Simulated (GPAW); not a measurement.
# TiNi (Pm-3m) in GPAW: convergence with convergence criteria

Aim: find how far convergence criteria must go before the results for TiNi settle, at PBE. This setting moves, with any that are tied to it; all else stays.

All numbers are computed with GPAW 26.7.0; they aren't measurements. Logs are shortened: lines on timing, memory, paths and dates and some standing lists are left out, and cuts for length are marked. The log counts tension as positive stress, the text compression.

**1. The crystal as given**

The structure is cubic, space group Pm-3m (No. 221). The conventional cell has a = 2.988 Å, b = 2.988 Å, c = 2.988 Å, α = 90.00°, β = 90.00°, γ = 90.00°. Ni (site symmetry m-3m) has 8 Ti at 2.59 Å as nearest neighbours. Around Ti (site symmetry m-3m) lie 8 Ni at 2.59 Å.

The cell comes from a database or a generator and needn't be the stable form of this composition.

**2. With convergence criteria density=0.001 energy=0.01 eigenstates=0.0001**

Contents of run.py:

```python
from ase.dft.bandgap import bandgap
from ase.io import read, write
from ase.units import GPa
from gpaw import GPAW, PW

atoms = read('TiNi.xyz')
atoms.set_initial_magnetic_moments([1.0, 1.0])

calc = GPAW(mode=PW(600),
            xc='PBE',
            kpts={'size': (7, 7, 7), 'gamma': True},
            occupations={'name': 'fermi-dirac', 'width': 0.05},
            nbands=27,
            convergence={'density': 0.001, 'energy': 0.01, 'eigenstates': 0.0001},
            maxiter=100,
            txt='gpaw.txt')
atoms.calc = calc
energy = atoms.get_potential_energy()
forces = atoms.get_forces()
stress = atoms.get_stress()
calc.write('gs.gpw')
write('result.traj', atoms)
print(f'Energy: {energy:.6f} eV')
print('Forces (eV/A):')
print(forces.round(4))
print('Stress (GPa):', (stress / GPa).round(3))
print('Moments:', calc.get_magnetic_moments().round(3))
print('Fermi level:', round(calc.get_fermi_level(), 4), 'eV')
print(f'Gap: {bandgap(calc)[0]:.4f} eV, direct: {bandgap(calc, direct=True)[0]:.4f} eV')
```

Contents of TiNi.xyz:

```xyz
2
Lattice="2.9880661300 0.0000000000 0.0000000000 0.0000000000 2.9880661300 0.0000000000 0.0000000000 0.0000000000 2.9880661300" Properties=species:S:1:pos:R:3 pbc="T T T"
Ni     0.0000000000      0.0000000000      0.0000000000
Ti     1.4940330650      1.4940330650      1.4940330650
```

Potentials or basis: GPAW PAW data sets (gpaw-data 1.2.1), pw.

Started as:

```sh
$ OMP_NUM_THREADS=1 python run.py
```

Wall time 27 s (1 thread of Arm Neoverse V1, shared host); peak memory 0.16 GiB.

What came out:

```yaml
Free_energy: -14.7126 eV
Pressure: 3.6 GPa
Band_gap_on_the_k_mesh: none (metal or under the smearing width)
Net_moment: 0.00 μB per cell
```

**3. With convergence criteria default**

Changes to run.py since step 2:

```diff
@@ -13,3 +13,2 @@
             nbands=27,
-            convergence={'density': 0.001, 'energy': 0.01, 'eigenstates': 0.0001},
             maxiter=100,
```

TiNi.xyz is that of step 2.

Potentials or basis: GPAW PAW data sets (gpaw-data 1.2.1), pw.

Started as:

```sh
$ OMP_NUM_THREADS=1 python run.py
```

Run time: 36 s. Hardware: 1 thread of Arm Neoverse V1, shared host; peak memory 0.16 GiB.

It converged, with:

| Property | Result |
| --- | --- |
| Free energy | -14.7126 eV |
| Pressure | 3.9 GPa |
| Band gap on the k mesh | none (metal or under the smearing width) |
| Net moment | 0.00 μB per cell |

**4. With convergence criteria density=1e-05 energy=1e-05**

Changes to run.py since step 3:

```diff
@@ -13,2 +13,3 @@
             nbands=27,
+            convergence={'density': 1e-05, 'energy': 1e-05},
             maxiter=100,
```

TiNi.xyz is that of step 3.

Started as:

```sh
$ OMP_NUM_THREADS=1 python run.py
```

Run time: 36 s. Hardware: 1 thread of Arm Neoverse V1, shared host; peak memory 0.16 GiB.

Results (log left out):

```
Free energy            : -14.7126 eV
Pressure               : 3.9 GPa
Band gap on the k mesh : none (metal or under the smearing width)
Net moment             : 0.00 μB per cell
```

**5. With convergence criteria density=1e-05 forces=0.0001**

Changes to run.py since step 4:

```diff
@@ -13,3 +13,3 @@
             nbands=27,
-            convergence={'density': 1e-05, 'energy': 1e-05},
+            convergence={'density': 1e-05, 'forces': 0.0001},
             maxiter=100,
```

TiNi.xyz is that of step 4.

Started as:

```sh
$ OMP_NUM_THREADS=1 python run.py
```

Wall time 37 s (1 thread of Arm Neoverse V1, shared host); peak memory 0.16 GiB.

Results (log left out):

| Item | Value |
| --- | --- |
| Free energy | -14.7126 eV |
| Pressure | 3.9 GPa |
| Band gap on the k mesh | none (metal or under the smearing width) |
| Net moment | 0.00 μB per cell |

**6. With convergence criteria density=1e-06 energy=1e-06 eigenstates=1e-10**

Changes to run.py since step 5:

```diff
@@ -13,3 +13,3 @@
             nbands=27,
-            convergence={'density': 1e-05, 'forces': 0.0001},
+            convergence={'density': 1e-06, 'energy': 1e-06, 'eigenstates': 1e-10},
             maxiter=100,
```

TiNi.xyz is that of step 5.

Potentials or basis: GPAW PAW data sets (gpaw-data 1.2.1), pw.

Started as:

```sh
$ OMP_NUM_THREADS=1 python run.py
```

gpaw.txt:

```text
__  _  _
 | _ |_)|_||  |
 |__||  | ||/\| - 26.7.0

Input parameters:
  mode=PW(ecut=600.0),
  convergence={'density': 1e-06, 'energy': 1e-06, 'eigenstates': 1e-10},
  kpts=MonkhorstPack(size=(7, 7, 7), gamma=True),
  maxiter=100,
  nbands=27,
  occupations=Occupations(name='fermi-dirac', width=0.05),
  xc=XC(name='PBE')

Diagonalizing LCAO Hamiltonian
Converting LCAO to pw mode
   .------.
  /|      |
 * |      |
 | |  Ti  |
 | .------.
 |/      /
 Ni-----*

Atoms  # Å, Bohr magnetons
|   | symbol |        x |        y |        z |    initial magnetic moments |
|---|--------|----------|----------|----------|-----------------------------|
| 0 |     Ni | 0.000000 | 0.000000 | 0.000000 | ( 0.0000,  0.0000,  1.0000) |
| 1 |     Ti | 1.494033 | 1.494033 | 1.494033 | ( 0.0000,  0.0000,  1.0000) |

Unit cell  # Å
| periodic |        x |        y |        z |  lengths |    angles |
|----------|----------|----------|----------|----------|-----------|
|      yes | 2.988066 | 0.000000 | 0.000000 | 2.988066 | 90.000000 |
|      yes | 0.000000 | 2.988066 | 0.000000 | 2.988066 | 90.000000 |
|      yes | 0.000000 | 0.000000 | 2.988066 | 2.988066 | 90.000000 |

Number of symmetries: 48
Symmetry operations  # r_c * U_cc + t_c -> r_c
|    | kind |            matrix            |
|----|------|------------------------------|
|  0 |  E   |  1, 0, 0,  0, 1, 0,  0, 0, 1 |
|  1 |  σ   |  1, 0, 0,  0, 1, 0,  0, 0,-1 |
|  2 |  σ   |  1, 0, 0,  0, 0, 1,  0, 1, 0 |
|  3 |  C4  |  1, 0, 0,  0, 0, 1,  0,-1, 0 |
|  4 |  C4  |  1, 0, 0,  0, 0,-1,  0, 1, 0 |
|  5 |  σ   |  1, 0, 0,  0, 0,-1,  0,-1, 0 |
|  6 |  σ   |  1, 0, 0,  0,-1, 0,  0, 0, 1 |
|  7 |  C2  |  1, 0, 0,  0,-1, 0,  0, 0,-1 |
|  8 |  σ   |  0, 1, 0,  1, 0, 0,  0, 0, 1 |
[... 176 lines left out ...]
|iter:   2| |  -14.875585 | -2.34 | -0.90 |  +1.9281|
|iter:   3| |  -14.520991 | -2.32 | -1.01 |  +1.6099|
|iter:   4| |  -14.629326 | -2.80 | -1.31 |  +1.2868|
|iter:   5| |  -14.645784 | -3.06 | -1.36 |  +0.9356|
|iter:   6| |  -14.688762 | -3.10 | -1.65 |  +0.4611|
|iter:   7| |  -14.701162 | -3.92 | -2.01 |  +0.1587|
|iter:   8| |  -14.702988 | -3.99 | -2.27 |  +0.1037|
|iter:   9| |  -14.703307 | -4.83 | -2.72 |  +0.0864|
|iter:  10| |  -14.703479 | -4.36 | -2.97 |  +0.0328|
|iter:  11| |  -14.703497 | -5.11 | -3.11 |  -0.0012|
|iter:  12| |  -14.703495c| -6.56 | -3.35 |  -0.0067|
|iter:  13| |  -14.703495c| -6.58 | -4.06 |  -0.0021|
|iter:  14| |  -14.703495c| -7.23 | -4.51 |  -0.0004|
|iter:  15| |  -14.703495c| -8.66 | -5.05 |  -0.0002|
|iter:  16| |  -14.703495c| -9.67 | -5.54 |  -0.0000|
|iter:  17| |  -14.703495c|-10.26c| -6.02c|  -0.0000|

Converged in 17 steps
Energy contributions relative to reference atoms: (reference = -64592.012729)

Energy contributions:
  Kinetic:          12.342375
  Coulomb:         -10.998135
  Zero:              0.160638
  External:          0.000000
  Xc:              -16.199276
  Entropy:          -0.018195
  Spinorbit:         0.000000
  ----------------------------
  Free energy:     -14.712592
  Extrapolated:    -14.703495

dipole moment: (-6.156181, -6.156181, -6.156181)  # |e|*Ang

Total magnetic moment: (0.000000, 0.000000, -0.000013)

Local magnetic moments
|        x |        y |         z |
|----------|----------|-----------|
| 0.000000 | 0.000000 | -0.000002 |  # Ni   0
| 0.000000 | 0.000000 | -0.000005 |  # Ti   1

Fermi level: 9.429
Eigenvalues  # (at kpt = [0.000, 0.000, 0.000])
| band index |      eig [eV] | occ [0-1] |      eig [eV] | occ [0-1] |
|------------|---------------|-----------|---------------|-----------|
|          0 |       -54.560 |     1.000 |       -54.560 |     1.000 |
|        ... |               |           |               |           |
|          5 |       -23.866 |     1.000 |       -23.866 |     1.000 |
|          6 |       -23.866 |     1.000 |       -23.866 |     1.000 |
|          7 |         1.530 |     1.000 |         1.530 |     1.000 |
|          8 |         5.478 |     1.000 |         5.478 |     1.000 |
|          9 |         5.478 |     1.000 |         5.478 |     1.000 |
|         10 |         7.411 |     1.000 |         7.411 |     1.000 |
[... 8 lines left out ...]
|         19 |        18.025 |     0.000 |        18.025 |     0.000 |
|         20 |        18.025 |     0.000 |        18.025 |     0.000 |
|        ... |               |           |               |           |
|         26 |        30.472 |     0.000 |        30.472 |     0.000 |

No gap
No difference between direct/indirect transitions

Forces  # eV/Ang
|        x |       y |       z |
|----------|---------|---------|
|  0.00000 | 0.00000 | 0.00000 |  # Ni   0
| -0.00000 | 0.00000 | 0.00000 |  # Ti   1

Stress tensor  # eV/Ang^3
|         x |         y |         z |
|-----------|-----------|-----------|
| -0.024239 |  0.000000 |  0.000000 |
|  0.000000 | -0.024239 |  0.000000 |
|  0.000000 |  0.000000 | -0.024239 |

# Writing to gs.gpw (mode='')
```

stdout:

```text
Energy: -14.703495 eV
Forces (eV/A):
[[ 0.  0.  0.]
 [-0.  0.  0.]]
Stress (GPa): [-3.884 -3.884 -3.884  0.     0.     0.   ]
Moments: [-0. -0.]
Fermi level: 9.4292 eV
Gap: 0.0000 eV, direct: 0.0000 eV
```

Wall time 40 s (1 thread of Arm Neoverse V1, shared host); peak memory 0.16 GiB.

What came out:

```
Free energy            : -14.7126 eV
Pressure               : 3.9 GPa
Band gap on the k mesh : none (metal or under the smearing width)
Net moment             : 0.00 μB per cell
```

**7. The series at a glance**

| convergence criteria | energy less the tightest run, at zero smearing (meV/atom) | pressure (GPa) | SCF cycles | CPU time (s) | peak memory (GiB) |
| --- | --- | --- | --- | --- | --- |
| density=0.001 energy=0.01 eigenstates=0.0001 | 0.00 | 3.60 | 11 | 27 | 0.16 |
| default | 0.00 | 3.88 | 15 | 36 | 0.16 |
| density=1e-05 energy=1e-05 | 0.00 | 3.88 | 15 | 36 | 0.16 |
| density=1e-05 forces=0.0001 | 0.00 | 3.88 | 16 | 37 | 0.16 |
| density=1e-06 energy=1e-06 eigenstates=1e-10 | 0.00 | 3.88 | 17 | 40 | 0.16 |

Against the tightest run, the energy stays within 1 meV/atom from density=0.001 energy=0.01 eigenstates=0.0001 on; the pressure stays within 0.1 GPa from default on. The tightest run that finished is the yardstick and may itself not be fully converged.

Caveats: the stock nickel data set gives pressures a few GPa off other programs.
